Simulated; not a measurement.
Energy landscape near a NaHF₂ structure

These are results of an electronic-structure code, DFT PBE, scalar-relativistic, plane waves, PAW, not measurements.

Plane waves to 420 eV, a k mesh through Γ of 9×9×9 on the computed 4-atom cell and Gaussian smearing (0.02 eV); no spin polarisation.

Reference cell:

```yaml
crystal:
  lattice:
    - [1.72845, 0.99792, 4.63887]
    - [-1.72845, 0.99792, 4.63887]
    - [0.00000, -1.99584, 4.63887]
  atoms:
    - { symbol: Na, position: [0.00000, 0.00000, 0.00000] }
    - { symbol: H, position: [0.50000, 0.50000, 0.50000] }
    - { symbol: F, position: [0.41000, 0.41000, 0.41000] }
    - { symbol: F, position: [0.59000, 0.59000, 0.59000] }
```

Each variant moves atoms of this cell by the vectors given, if any (Å), and then applies a symmetric strain (tensor components, Cartesian axes). The reference cell isn't relaxed at this level. Energies are per atom at zero smearing, counted from the lowest variant. Pressure is positive in compression.

1. strain (xx yy zz yz xz xy, %) -5.40 -5.40 0.60 0.00 0.00 0.00; moves: F3 (0.000, 0.000, 0.141); F4 (0.000, 0.000, -0.141)
2. strain (xx yy zz yz xz xy, %) -1.76 -1.76 4.24 0.00 0.00 0.00; moves: F3 (0.000, 0.000, 0.042); F4 (0.000, 0.000, -0.042)
3. no strain; moves: F3 (0.000, 0.150, 0.000)
4. strain (xx yy zz yz xz xy, %) 1.17 1.17 4.17 0.00 0.00 0.00; moves: F3 (0.000, 0.000, -0.141); F4 (0.000, 0.000, 0.141)
5. strain (xx yy zz yz xz xy, %) 3.21 1.86 4.79 3.00 -0.50 2.76; moves: Na1 (0.064, 0.012, -0.030); H2 (-0.047, -0.036, 0.045); F3 (0.011, 0.005, 0.026); F4 (-0.028, 0.020, -0.042)
6. strain (xx yy zz yz xz xy, %) -1.58 -6.21 -4.03 1.27 0.80 -3.00; moves: Na1 (-0.036, -0.070, 0.017); H2 (-0.086, -0.019, 0.055); F3 (0.082, 0.077, 0.018); F4 (0.039, 0.011, -0.090)

| result | ΔE (meV/atom) | P (GPa) | largest force (eV/Å) | gap on mesh (eV) |
| --- | --- | --- | --- | --- |
| A | 57.5 | 8.07 | 1.70 | 7.04 |
| B | 0.0 | 6.44 | 0.63 | 7.33 |
| C | 46.1 | -3.41 | 2.25 | 6.64 |
| D | 53.2 | -2.29 | 2.48 | 6.63 |
| E | 331.9 | -5.39 | 3.77 | 5.29 |
| F | 62.6 | -5.58 | 2.40 | 6.17 |

Task: Which variant gave which result?

Result: A is 6, B is 1, C is 2, D is 3, E is 4, F is 5. The pressure falls as the cell grows: from the smallest volume to the largest the variants are 6, 1, 3, 2, 4, 5.

An odd mesh misses points on the zone edge, so a gap read on it can be too wide.

Time and hardware: 6 timed runs behind this (PBE single point; inputs of 4 atoms) needed 3.4 to 26 s of wall time each (median 9.2 s), on one thread (processor not recorded). Launch command: `dft run input.yaml --threads 1 --pin off --max-ram 1331MiB --backend cpu --events-out ev --progress --plain --runs-dir out`. The program was a development build.
